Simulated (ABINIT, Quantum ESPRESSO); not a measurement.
Given: the input of a run of ABINIT 10.8.3 (patched build) on NbB2. Atoms were shifted at random by some hundredths of an Å from the given cell, which wasn't relaxed again for these runs. 

File run.abi:

```
# Pseudopotentials
pp_dirpath "./"
pseudos "Nb.upf, B.upf"

# Structure
acell 5.8316948206 5.8316948206 6.247434568
rprim
     1.0000000000     0.0000000000     0.0000000000
    -0.5000000000     0.8660254038     0.0000000000
     0.0000000000     0.0000000000     1.0000000000
ntypat 2
znucl 41 5
natom 3
typat 1 2 2
xred
    -0.0018930000    -0.0058310000     0.0104350000
     0.6603580000     0.3300920000     0.4948110000
     0.3403960000     0.6555260000     0.5180550000
chkprim 0
chksymtnons 0
tolsym 1.0e-6

# Plane-wave basis
ecut 1115.666836 eV

# k points
kptopt 1
ngkpt 10 10 8
nshiftk 1
shiftk 0.0 0.0 0.0

# Exchange and correlation
ixc -116133

# Bands and occupations
nband 14
occopt 3
tsmear 0.05 eV

# SCF cycle
nstep 100
tolvrs 1.0e-10

# Output
iomode 3
prtwf 0
prtden 0
prteig 0
prtebands 0
enunit 1
```

Potentials or basis: PseudoDojo NC SR PBEsol v0.4.1 standard.

The run is started by

```console
$ abinit run.abi > log 2>&1
```

**Question.** Translate it to Quantum ESPRESSO 7.5. Potentials or basis there: GBRV 1.5 PBEsol, cutoff 612 eV.

**Answer.** As run (cutoffs and basis follow the program's own potentials, and thresholds, step limits or extra output files can differ):

pw.in

```
&CONTROL
  calculation = 'scf'
  prefix = 'pwscf'
  outdir = './tmp'
  pseudo_dir = './pseudo'
  tprnfor = .true.
  tstress = .true.
  disk_io = 'nowf'
/
&SYSTEM
  ibrav = 0
  nat = 3
  ntyp = 2
  ecutwfc = 45
  ecutrho = 360
  nbnd = 16
  occupations = 'smearing'
  smearing = 'fd'
  degauss = 0.00367493
/
&ELECTRONS
  conv_thr = 6d-10
  electron_maxstep = 120
  mixing_beta = 0.5
/
ATOMIC_SPECIES
Nb    92.9064 nb_pbesol_v1.uspp.F.UPF
B     10.8100 b_pbesol_v1.4.uspp.F.UPF
CELL_PARAMETERS angstrom
   3.0860000000    0.0000000000    0.0000000000
  -1.5430000000    2.6725543961    0.0000000000
   0.0000000000    0.0000000000    3.3060000000
ATOMIC_POSITIONS crystal
Nb    -0.0018930000   -0.0058310000    0.0104350000
B      0.6603580000    0.3300920000    0.4948110000
B      0.3403960000    0.6555260000    0.5180550000
K_POINTS automatic
10 10 8 0 0 0
```

Potentials or basis: GBRV 1.5 PBEsol.

Launch:

```bash
$ OMP_NUM_THREADS=1 mpirun -n 2 pw.x -nk 2 -in pw.in > pw.out
```

Both were run:

|  | ABINIT | Quantum ESPRESSO |
| --- | --- | --- |
| Pressure | 1.5 GPa | 0.7 GPa |
| Largest force | 0.942 eV/Å | 0.933 eV/Å |

Pressure is positive in compression.

Wall-clock times with 3 atoms in the input: PBEsol single point in Quantum ESPRESSO, 31 s on 2 MPI ranks. They ran on Arm Neoverse V2. The times give a sense of scale. The hosts were shared with other jobs, which can slow a run.
